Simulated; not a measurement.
KAuS, a database entry at a rescaled volume

```yaml
crystal:
  lattice:
    - [3.12486, 3.89121, 0.00000]
    - [3.12486, -3.89121, 0.00000]
    - [0.00000, 0.00000, -6.46387]
  atoms:
    - { symbol: K, position: [0.37300, 0.62700, 0.75000] }
    - { symbol: K, position: [0.62700, 0.37300, 0.25000] }
    - { symbol: Au, position: [0.00000, 0.00000, 0.00000] }
    - { symbol: Au, position: [0.00000, 0.00000, 0.50000] }
    - { symbol: S, position: [0.79200, 0.20800, 0.75000] }
    - { symbol: S, position: [0.20800, 0.79200, 0.25000] }
```

Method: PBE, no spin polarisation; PAW, plane waves to 420 eV, 5×5×4 Γ-centred mesh, fermi-dirac occupations (width 0.1 eV), atoms fixed.

Task: Which atom feels the largest force, and which way?

Result: The largest is on S5 (and as large on other atoms): 0.70 eV/Å, components (0.00, -0.70, 0.00). It makes 135° with the line to a nearest neighbour, Au3 at 2.29 Å, pointing away from it.

Task: Metal or insulator? Give the gap.

Result: The gap is 1.99 eV, indirect (the least direct gap found is 2.21 eV). A semilocal functional usually gives too small a gap.

Task: What is the formation energy?

Result: -0.75 eV an atom against the elements' usual phases (free molecules for gases, crystals otherwise, with no correction for O₂ or N₂), so it is bound against them; other compounds may still compete. Relaxing would lower it.

Task: Which element gives electrons and which takes them?

Result: Bader charges in e: K +0.80, Au -0.09, S -0.71. In the mean K gives up most and S takes most.

Task: Is the cell too large or too small?

Result: The pressure is 3.7 GPa (compression positive), so with the atoms held at these fractions the cell would first expand. The principal stresses 1.9, 4.4, 4.6 GPa differ, so its shape would change too.

Origin: a database entry at a rescaled volume. Caveats: no spin-orbit coupling, which can shift this gap by tenths of an eV.

Run time: the run behind this (6 atoms in its input) took 70 s on one thread of Arm Neoverse V1. The command was `dft run input.yaml --threads 1 --pin off --max-ram 2560MiB --backend cpu --events-out ev --progress --plain --runs-dir out`. The host was shared, so the time is rough. The program was a development build.
